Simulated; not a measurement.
**SiO2: ab initio molecular dynamics**

Level of theory: DFT PBE, scalar-relativistic, plane waves, PAW. Settings: plane waves to 420 eV, k-mesh 2×2×2 (shifted by 0.5, 0.5, 0.5 steps), Fermi–Dirac smearing 0.039 eV. The mesh is coarse. No spin polarisation.

18 atoms, starting at 1.01 times the perfect crystal's volume (space group I-42d, not the usual structure, the cell as given, not relaxed at this level); constant energy, velocities drawn at 450 K, fixed cell; 34 steps of 4 fs. The run is short and not equilibrated. The time step is on the long side.

First frame:

```
Si O
1.0
    -4.76387    0.00000    0.00000
     0.00000    0.00000   -7.51288
     2.38194   -7.14581    3.75644
Si O
6 12
Cartesian
  -2.3819 -2.3819 -3.7564
  0.0000 -4.7639 0.0000
  0.0000 0.0000 0.0000
  -2.3819 0.0000 -1.8782
  0.0000 -2.3819 -5.6347
  -2.3819 -4.7639 -1.8782
  1.1910 -6.5580 2.8173
  -3.5729 -1.7942 -4.6955
  -1.1910 -4.1761 -0.9391
  -1.7942 -1.1910 -2.8173
  0.5878 -3.5729 0.9391
  -1.7942 -5.9548 -2.8173
  -3.5729 -0.5878 -0.9391
  -1.1910 -2.9697 -4.6955
  1.1910 -5.3516 -0.9391
  -0.5878 -5.9548 0.9391
  -0.5878 -1.1910 -6.5738
  -2.9697 -3.5729 -2.8173
```

- Mean temperature over the second half: 228 K
- Mean pressure over the second half (kinetic part included): 1.8 GPa
- Mean potential energy above the perfect crystal (as given, at volume ratio 1; besides heat the difference comes from the crystal's own forces of up to 0.14 eV/Å and pressure of 3.5 GPa; its own run had another smearing, without effect beside its gap): 26 meV/atom
- Drift of the conserved energy over the run: 2.1 meV/atom
- Mean-square drift of O from first to last step (mean shift of all atoms removed): 0.03 Å²
- Mean-square drift of Si from first to last step (mean shift of all atoms removed): 0.02 Å²

Pair distribution functions g(r), second half of the run, up to half the cell's height:

| r (Å) | O-Si |
| --- | --- |
| 1.45 | 0.0 |
| 1.55 | 3.3 |
| 1.65 | 21.9 |
| 1.75 | 0.1 |
| 1.85 | 0.0 |
| 1.95 | 0.0 |
| 2.05 | 0.0 |
| 2.15 | 0.0 |

Along the run (potential energy from its first value; pressure with the kinetic part):

```
t (fs) T (K)  ΔE_pot (meV/atom) P (GPa)
   0.0    450                0.0      2.3
   4.0    369               11.0      2.0
   8.0    237               28.5      1.7
  12.0    195               33.1      1.1
  16.0    215               30.0      0.5
  20.0    208               30.8      0.2
  24.0    178               35.0      0.2
  28.0    173               35.5      0.3
  32.0    192               33.0      0.5
  36.0    215               30.4      0.9
  40.0    244               26.7      1.4
  44.0    262               24.2      1.8
  48.0    240               27.0      2.2
  52.0    192               33.3      2.8
  56.0    171               36.0      3.3
  60.0    198               32.4      3.6
  64.0    234               27.5      3.8
  68.0    233               28.0      4.1
  72.0    234               28.4      4.2
  76.0    274               22.8      3.9
  80.0    293               20.1      3.3
  84.0    250               25.7      2.8
  88.0    183               34.5      2.2
  92.0    154               38.2      1.6
  96.0    180               34.6      1.1
 100.0    212               30.3      0.7
 104.0    222               29.5      0.6
 108.0    233               28.0      0.5
 112.0    239               27.1      0.4
 116.0    231               28.5      0.6
 120.0    246               26.6      0.8
 124.0    278               22.2      0.9
 128.0    270               23.1      1.2
 132.0    213               30.6      1.7
 136.0    160               37.5      2.3
```

Wall time of the runs with 18 atoms in the input: PBE single point, 3.4 s; PBE dynamics run, 96 s. They ran on 4 threads (processor not recorded). Launch command: `dft run input.yaml --threads 4 --pin off --max-ram 5120MiB --backend cpu --events-out ev --progress --plain --runs-dir out`. Each time covers all that its run computed. The program was a development build.
